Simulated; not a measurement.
Input, command and steps of a relaxation.

```yaml
crystal:
  lattice:
    - [-2.3385, 2.3385, 8.171]
    - [2.3385, -2.3385, 8.171]
    - [2.3385, 2.3385, -8.171]
  atoms:
    - { symbol: Ca, position: [0.5, 0.0, 0.5] }
    - { symbol: Ca, position: [0.0, 0.5, 0.5] }
    - { symbol: Ca, position: [0.3332, 0.3332, 0.0] }
    - { symbol: Ca, position: [0.6668, 0.6668, 0.0] }
    - { symbol: Sb, position: [0.1387, 0.1387, 0.0] }
    - { symbol: Sb, position: [0.8613, 0.8613, 0.0] }
    - { symbol: O, position: [0.5, 0.5, 0.0] }
basis:
  ecutwfc: 420
kpoints:
  mp_grid: { grid: [8, 8, 8] }
hamiltonian:
  xc: pbe
  dispersion: d3bj
scf:
  occupations: { method: gaussian, width: 0.02 }
output:
  forces: true
  stress: true
  eigenvalues: true
relax:
  adjacent_minimum: "off"
  f_tol: 0.02
  max_steps: 70
  cell: { stress_tol: 0.1 }
```

```bash
dft run input.yaml --threads 2 --pin off --max-ram 5120MiB --backend cpu --events-out ev --progress --plain --runs-dir out
```

All numbers below come from DFT PBE+D3(BJ), scalar-relativistic, plane waves, PAW.

Of 4 frames 4 are shown, positions in Å and forces in eV/Å; the SCF threshold varies from step to step. Steps run on the plane waves of an earlier cell, with a Pulay correction in the pressure. The basis is chosen afresh for the last frame, the zero of the energies, and can be on the way; energy and pressure step there, also at an unchanged geometry.

```xyz
7
Lattice="-2.3385 2.3385 8.1710 2.3385 -2.3385 8.1710 2.3385 2.3385 -8.1710" Properties=species:S:1:pos:R:3:forces:R:3 pbc="T T T" step=1 free_energy_over_end_meV_per_atom=4.32 pressure_GPa=-1.52
Ca    0.0000    2.3385    0.0000    0.0000    0.0000    0.0000
Ca    2.3385    0.0000    0.0000    0.0000    0.0000    0.0000
Ca    0.0000    0.0000    5.4452    0.0000    0.0000    0.0670
Ca    0.0000    0.0000   10.8968    0.0000    0.0000   -0.0670
Sb    0.0000    0.0000    2.2666    0.0000    0.0000    0.0870
Sb    0.0000    0.0000   14.0754    0.0000    0.0000   -0.0870
O     0.0000    0.0000    8.1710    0.0000    0.0000    0.0000
7
Lattice="-2.3090 2.3090 8.0306 2.3090 -2.3090 8.0306 2.3090 2.3090 -8.0306" Properties=species:S:1:pos:R:3:forces:R:3 pbc="T T T" step=2 free_energy_over_end_meV_per_atom=0.54 pressure_GPa=0.63
Ca    0.0000    2.3090    0.0000    0.0000    0.0000    0.0000
Ca    2.3090    0.0000    0.0000    0.0000    0.0000    0.0000
Ca    0.0000    0.0000    5.3779    0.0000    0.0000   -0.0050
Ca    0.0000    0.0000   10.6832    0.0000    0.0000    0.0050
Sb    0.0000    0.0000    2.2716    0.0000    0.0000   -0.1420
Sb    0.0000    0.0000   13.7895    0.0000    0.0000    0.1420
O     0.0000    0.0000    8.0306    0.0000    0.0000    0.0000
7
Lattice="-2.3185 2.3185 8.0625 2.3185 -2.3185 8.0625 2.3185 2.3185 -8.0625" Properties=species:S:1:pos:R:3:forces:R:3 pbc="T T T" step=3 free_energy_over_end_meV_per_atom=-0.34 pressure_GPa=0.01
Ca    0.0000    2.3185    0.0000    0.0000    0.0000    0.0000
Ca    2.3185    0.0000    0.0000    0.0000    0.0000    0.0000
Ca    0.0000    0.0000    5.3918    0.0000    0.0000    0.0070
Ca    0.0000    0.0000   10.7331    0.0000    0.0000   -0.0070
Sb    0.0000    0.0000    2.2558    0.0000    0.0000    0.0170
Sb    0.0000    0.0000   13.8691    0.0000    0.0000   -0.0170
O     0.0000    0.0000    8.0625    0.0000    0.0000    0.0000
7
Lattice="-2.3185 2.3185 8.0625 2.3185 -2.3185 8.0625 2.3185 2.3185 -8.0625" Properties=species:S:1:pos:R:3:forces:R:3 pbc="T T T" step=4 free_energy_over_end_meV_per_atom=0.00 pressure_GPa=-0.01
Ca    0.0000    2.3185    0.0000    0.0000    0.0000    0.0000
Ca    2.3185    0.0000    0.0000    0.0000    0.0000    0.0000
Ca    0.0000    0.0000    5.3918    0.0000    0.0000    0.0070
Ca    0.0000    0.0000   10.7331    0.0000    0.0000   -0.0070
Sb    0.0000    0.0000    2.2558    0.0000    0.0000    0.0170
Sb    0.0000    0.0000   13.8691    0.0000    0.0000   -0.0170
O     0.0000    0.0000    8.0625    0.0000    0.0000    0.0000
```

It took 66 s on 2 threads of Arm Neoverse V1, on a shared host, peak memory 0.66 GiB.